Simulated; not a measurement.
## Th: pressure against volume per atom

All results are calculated. Periodic Kohn-Sham DFT of a crystal at fixed atoms; pressure and stress are positive in compression; the energy is the free energy less that of spherical unpolarised free atoms; site moments are those in the method's own spheres, positive along +z.

Cell of the first row (space group Im-3m, No. 229):
```
cell vectors (Å)
  -2.0134     2.0134     2.0134
   2.0134    -2.0134     2.0134
   2.0134     2.0134    -2.0134
atoms (fractions of the cell vectors)
Th  0.00000  0.00000  0.00000
```

Settings of every row: method frozen-core PAW; functional PBE; relativity scalar; k mesh 11x11x11; filling fermi-dirac; smearing width 0.03 eV; wave cutoff 420 eV; paw set soft_2.

Atom start moment: 0 on all atoms.

Limits: no spin-orbit coupling on heavy atoms.

| row | volume per atom (Å³) | pressure (GPa) |
| --- | --- | --- |
| 1 | 32.648 | 0.213 |
| 2 | 33.672 | -1.63 |
| 3 | 34.713 | -3.257 |
| 4 | 35.755 | ? |
| 5 | 36.796 | -5.891 |

Question: what pressure should row 4 give?

Worked fit of pressure. Take u = (V_r/V)^(2/3) − 1 with V_r = 34.192 Å³ an atom, which is twice the finite (Eulerian) strain; such expansions in the strain, on which the Birch-Murnaghan equation of state is built, carry the rest volume and the bulk modulus. The shown rows have u = 0.03128, 0.01027, -0.01003, -0.04775. Least squares give pressure = −2.4715 + 80.19 × u + 179.71 × u² GPa; a straight line predicts inner rows, each left out in turn, worse (root mean square 0.18 against 0.002 GPa). The rows lie off it by 0.000, -0.001, 0.001, 0.000. The pressure vanishes at u = 0.0289, or V = 32.76 Å³ an atom, and there the bulk modulus at fixed shape and fractions is B = −V dP/dV = (2/3)(1 + u) dP/du = 62.1 GPa. The withheld row has u = -0.02936, so the fit gives −2.4715 + 80.19 × (-0.02936) + 179.71 × (-0.02936)² = -4.671 GPa.

The calculation gave -4.666 GPa. The fit lies 0.005 GPa (0.082 % of the column's range) below it; its largest miss of a shown row is 0.001 GPa.

Timing: 5 timed runs behind this took 2.2 to 6.5 s of wall time each (median 2.3 s), on one thread (processor not recorded). The program was a development build.
